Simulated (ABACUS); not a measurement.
# Ba2HN under changes of volume

One of the cells (23.972 Å³/atom); the others are scaled copies at fixed shape and fractional positions:

```
Ba N H
1.0
     2.01300    1.16221    6.83100
    -2.01300    1.16221    6.83100
     0.00000   -2.32441    6.83100
Ba N H
2 1 1
Cartesian
  0.0000 0.0000 15.5739
  0.0000 0.0000 4.9191
  0.0000 0.0000 10.2465
  0.0000 0.0000 0.0000
```

```yaml
Program: ABACUS 3.10.1
Functional: PBE
Potentials_or_basis: PseudoDojo NC SR 0.4.1 PBE standard
Cutoff: 1143 eV
Density_cutoff: 4572 eV
Basis: plane waves
k_mesh: 8 × 8 × 8
Occupations: fermi-dirac, width 0.05 eV
Spin: no spin polarisation
```

| volume (Å³/atom) | energy over the lowest point (meV/atom) | pressure (GPa) | gap on the mesh (eV) | largest force (eV/Å) |
| --- | --- | --- | --- | --- |
| 22.534 | 21.78 | 4.1 | 0.92 | 0.399 |
| 23.013 | ? | ? | ? | ? |
| 23.492 | 4.59 | 1.7 | 1.01 | 0.133 |
| 23.972 | 0.88 | 0.7 | 1.05 | 0.015 |
| 24.451 | 0.00 | -0.2 | 1.09 | 0.096 |
| 24.931 | 1.69 | -1.0 | 1.12 | 0.200 |
| 25.410 | 5.68 | -1.7 | 1.15 | 0.297 |

What does the run at 23.013 Å³/atom give?

Energy over the lowest point 11.45 meV/atom; pressure 2.9 GPa; gap on the mesh 0.97 eV; largest force 0.262 eV/Å.

Worked out: A Birch-Murnaghan fit of order 3 (a polynomial in V^(-2/3)) to the other rows has its minimum at 24.37 Å³/atom with B0 = V·E''(V) = 44 GPa and B' = 4.2 at fixed shape and positions, which overstates the stiffness. It gives 11.44 meV/atom at 23.013 Å³/atom, against the run's 11.45, and -dE/dV = 2.9 GPa, against 2.9. A straight line through the other rows of the gap, of slope 1.92 eV per unit of ln V, gives 0.97 eV, against the run's 0.97.

Energies are extrapolated to zero smearing.

Caveats: this release of the barium file is off; spin-orbit coupling is left out, which moves the levels of the heavy elements.

A mesh can miss the band edges.

Time and hardware: 7 timed runs behind this (PBE equation of state; inputs of 4 atoms) took 1.9 to 2.6 min of wall time each (median 2.5 min), on 4 MPI ranks of Intel Xeon Platinum 8488C (Sapphire Rapids). Launch command: `OMP_NUM_THREADS=1 mpirun -np 4 abacus > log`. The hosts were shared, so the times are rough.
